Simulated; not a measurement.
LiC (Immm) from a database structure at its r2SCAN geometry, run at 2 levels of theory. Spin-unpolarised throughout; all numbers are computed.

The DDH-PBE0 input:
```yaml
crystal:
  lattice:
    - [-1.8054010292, 2.4109783095, 2.6788736608]
    - [1.8054010292, -2.4109783095, 2.6788736608]
    - [1.8054010292, 2.4109783095, -2.6788736608]
  atoms:
    - { symbol: Li, position: [0.7387458071, 0.2387458071, 0.5] }
    - { symbol: Li, position: [0.2612541929, 0.7612541929, 0.5] }
    - { symbol: C, position: [0.8704487721, 0.0, 0.8704487721] }
    - { symbol: C, position: [0.1295512279, 0.0, 0.1295512279] }
  host: atoms
kpoints:
  mp_grid: { grid: [6, 6, 6] }
  band_path:
    path:
      - [0.0, 0.0, 0.0]
      - [0.5, 0.5, -0.5]
      - [0.3635488959, 0.6364511041, -0.3635488959]
      - [-0.3635488959, 0.3635488959, 0.3635488959]
      - [0.4524986586, -0.4524986586, 0.4524986586]
      - [0.5475013414, 0.4524986586, -0.4524986586]
      - [0.0, 0.5, 0.0]
      - [0.25, 0.25, 0.25]
      - [0.5, 0.0, 0.0]
    npoints: 1
hamiltonian:
  xc:
    exchange: pbe
    correlation: pbe
    exx: { coeff: inverse_dielectric }
scf:
  occupations: { method: fixed }
  n_extra_bands: 5
output:
  forces: true
  stress: true
  eigenvalues: true
```

Main results, then, where recorded, the levels near the gap in eV from the Fermi energy (columns number the bands from 0), one row a point of the path (Γ, X, F₂, Σ₀, Y₀, U₀, R, W, S):
```
Crystal: 4 atoms, lattice volume = 46.642 Å³
Symmetry: 8 space group operations
Space group: Immm (ITA 71)
```
```
ε∞ on k-mesh 4×4×4 of a primitive cell: xx 2.9480, yy 3.7414, zz 3.1743; 3/Tr ε∞, of that cell with its empty space = 0.3041462232875694
Basis set: ecut = 420 eV, 903 PW (Γ)
k-points: 46 of 216
Exchange kernel: α = 0.3041, full range, Wigner–Seitz truncation, v(0) = 16118.9151 eV·Å³, q-mesh 6×6×6
hybrid outer 1: dexx = +8.219e-3 eV, tail = 2.30e-5 eV
hybrid outer 2: dexx = +7.760e-7 eV, tail = 1.40e-8 eV, Δε = 2.08e-3 eV, ΔF = 1.90e-3 eV/Å
hybrid SCF converged: 2 outer / 11 inner (+2 warm-up)
Free energy (F): -911.661856 eV
Fermi energy:    -0.506150 eV
--- Forces (eV/Å), atoms counted from 1 ---
  atom   1  Li      0.00000      0.00000    -0.02590
  atom   2  Li      0.00000      0.00000      0.02590
  atom   3  C       0.00000      0.44861      0.00000
  atom   4  C       0.00000    -0.44861      0.00000
--- Stress (GPa, compression-positive) ---
       -0.094282       0.000000       0.000000
        0.000000      -2.502725       0.000000
        0.000000       0.000000      -0.371486
  P = ⅓ Tr σ = -0.9895 GPa (-9.895 kbar)
```
```tsv
band_2	band_3	band_4	band_5	band_6	band_7	band_8	band_9
-13.795	-2.449	-2.206	-0.104	0.000	5.875	9.558	10.423
-13.439	-4.441	-2.131	-1.028	-0.979	9.671	11.065	11.079
-13.397	-3.950	-1.948	-1.848	-0.851	9.092	9.539	10.003
-13.397	-3.950	-1.948	-1.848	-0.851	9.092	9.539	10.003
-13.446	-4.463	-2.104	-0.954	-0.954	9.668	10.935	10.942
-13.446	-4.463	-2.104	-0.954	-0.954	9.668	10.935	10.942
-13.434	-3.054	-2.842	-1.058	-0.669	6.102	10.622	10.940
-13.422	-3.670	-2.171	-1.659	-0.112	6.700	8.821	12.443
-13.596	-4.574	-0.801	-0.612	-0.414	8.300	9.109	11.226
```

DDH-PBE0 gives a direct gap of 5.88 eV at Γ.

Task: In the first input these blocks are replaced (the band path and keys that only write files left aside):
```yaml
hamiltonian:
  xc: pbe0
```
(crystal.host left out)
What comes out?

Result:
```
Basis set: ecut = 420 eV, 903 PW (Γ)
k-points: 46 of 216
Exchange kernel: α = 0.2500, full range, Wigner–Seitz truncation, v(0) = 16118.9151 eV·Å³, q-mesh 6×6×6
hybrid outer 1: dexx = +4.696e-3 eV, tail = 1.03e-5 eV
hybrid outer 2: dexx = +2.445e-7 eV, tail = 4.72e-9 eV, Δε = 1.33e-3 eV, ΔF = 1.14e-3 eV/Å
hybrid SCF converged: 2 outer / 10 inner (+2 warm-up)
Free energy (F): -911.581393 eV
Fermi energy:    -0.266958 eV
--- Forces (eV/Å), atoms counted from 1 ---
  atom   1  Li      0.00000      0.00000    -0.02609
  atom   2  Li      0.00000      0.00000      0.02609
  atom   3  C       0.00000      0.26019      0.00000
  atom   4  C       0.00000    -0.26019      0.00000
--- Stress (GPa, compression-positive) ---
        0.001941       0.000000       0.000000
        0.000000      -1.579109       0.000000
        0.000000       0.000000      -0.263573
  P = ⅓ Tr σ = -0.6136 GPa (-6.136 kbar)
```
```tsv
band_2	band_3	band_4	band_5	band_6	band_7	band_8	band_9
-13.464	-2.349	-2.091	-0.104	0.000	5.471	9.072	10.007
-13.114	-4.306	-2.080	-0.958	-0.943	9.288	10.529	10.545
-13.073	-3.824	-1.907	-1.806	-0.764	8.625	9.156	9.503
-13.073	-3.824	-1.907	-1.806	-0.764	8.625	9.156	9.503
-13.121	-4.327	-2.054	-0.934	-0.869	9.284	10.404	10.414
-13.121	-4.327	-2.054	-0.934	-0.869	9.284	10.404	10.414
-13.109	-2.943	-2.779	-0.963	-0.657	5.698	10.100	10.529
-13.097	-3.543	-2.123	-1.631	-0.036	6.298	8.356	12.011
-13.269	-4.437	-0.777	-0.532	-0.405	7.859	8.646	10.808
```
With PBE0 the gap is 5.47 eV and direct, at Γ. With the atoms held, the mean pressure is -0.6 GPa (compression positive). (The program warns that its thresholds are loose for a hybrid's stress.)

Totals of different functionals can't be compared.

The meshes of the hybrids are coarse, so their gaps aren't converged to the digits shown.

Time and hardware: 6 timed runs behind this (inputs of 4 atoms) took 1.6 s to 2.3 min of wall time each (median 16 s), on 2 threads of AMD EPYC 7R13 (Zen 3), plus one NVIDIA H100 GPU for 2 of the runs. For example: PBE band structure, 1.6 s on 2 threads; PBE relaxation, 5.7 s on 2 threads; r2SCAN relaxation, 9.5 s on 2 threads; PBE0 single point, 1.9 min on one NVIDIA H100 GPU, with 2 threads. Each time covers all that its run computed. The machines were shared with other jobs. The program was a development build.
